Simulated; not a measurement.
# YP (Fm-3m)

Computed with DFT PBE, scalar-relativistic, plane waves, PAW.

Settings: cutoff 420 eV, Γ-centred mesh 14×14×14 on the computed 2-atom cell, Gaussian smearing of 0.10 eV; no spin polarisation.

The structure is relaxed at this level of theory with its symmetry kept. Whether it is the stable form of this composition wasn't checked.

Space group Fm-3m (No. 225). a = 5.670 Å, b = 5.670 Å, c = 5.670 Å, α = 90.00°, β = 90.00°, γ = 90.00°
| atom | site | symmetry | x | y | z |
| --- | --- | --- | --- | --- | --- |
| Y | 4b | m-3m | 0.5000 | 0.0000 | 0.0000 |
| P | 4a | m-3m | 0.0000 | 0.0000 | 0.0000 |

Formation energy from the elements' standard states (uncorrected)?

-1.671 eV/atom.

Density of states at the Fermi level?

0.20 states/eV per cell (so small that it hangs on the mesh: a semimetal, or crossings between mesh points).

Löwdin character within 0.5 eV of the Fermi level?

Y 4d 50 %, P 3p 47 %.

Bulk modulus?

86 GPa.

Its pressure derivative?

3.9.

Bader charges (e)?

Y (1 in the cell) 1.76, P (1 in the cell) -1.76.

Cost: 9 runs of about 0.84 core-minutes in all, on Arm Neoverse V2 (shared hosts).